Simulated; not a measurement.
Ba2HN, DFT, PBEsol, all-electron LAPW, scalar-relativistic, run on 1 thread of Intel(R) Xeon(R) Platinum 8488C (Sapphire Rapids) on a shared host.

The cell is a measured one (Crystallography Open Database entry 4030485); the temperature and pressure of the measurement aren't taken into account, and nothing was relaxed. The listed cell was then made from it by scaling, straining or moving an atom.

Command: `dft run input.yaml --threads 1 --pin off --max-ram 4096MiB --backend cpu --events-out ev --progress --plain --runs-dir out`

```yaml
crystal:
  lattice:
    - [1.9330683102, 1.0737663037, 6.7992479332]
    - [-2.0929324364, 1.1140263111, 6.8395079407]
    - [-0.0450658738, -2.3927226148, 6.8542441262]
  atoms:
    - { symbol: Ba, position: [0.24004, 0.24004, 0.24004] }
    - { symbol: Ba, position: [0.75996, 0.75996, 0.75996] }
    - { symbol: H, position: [0.0, 0.0, 0.0] }
    - { symbol: "N", position: [0.5, 0.5, 0.5] }
kpoints:
  mp_grid: { grid: [9, 9, 9] }
  band_path:
    path:
      - [0.0, 0.0, 0.0]
      - [0.0, 0.0, -0.5]
      - [0.5, 0.5, 0.5]
      - [0.0, 0.0, 0.0]
      - [0.0, -0.5, 0.0]
      - [0.5, 0.0, 0.0]
      - [0.0, 0.0, 0.0]
      - [0.5, 0.0, 0.5]
      - [0.0, -0.5, -0.5]
    npoints: 5
scf:
  occupations: { method: fermi_dirac, width: 0.01 }
hamiltonian:
  xc: pbesol
  pseudopotentials: { kind: all_electron, lapw: { basis_error: 0.001 } }
output:
  forces: true
  stress: true
  eigenvalues: true
```

**Question.** How large is the problem that the program sets up?

**Answer.** 365 irreducible k-points, 595 plane waves at Γ, 38 bands.

**Question.** About how long does it take, and how much memory does it use?

**Answer.** 3 min of wall time for 14 SCF iterations, with a peak of 1.9 GiB. Times on shared machines scatter by tens of per cent.
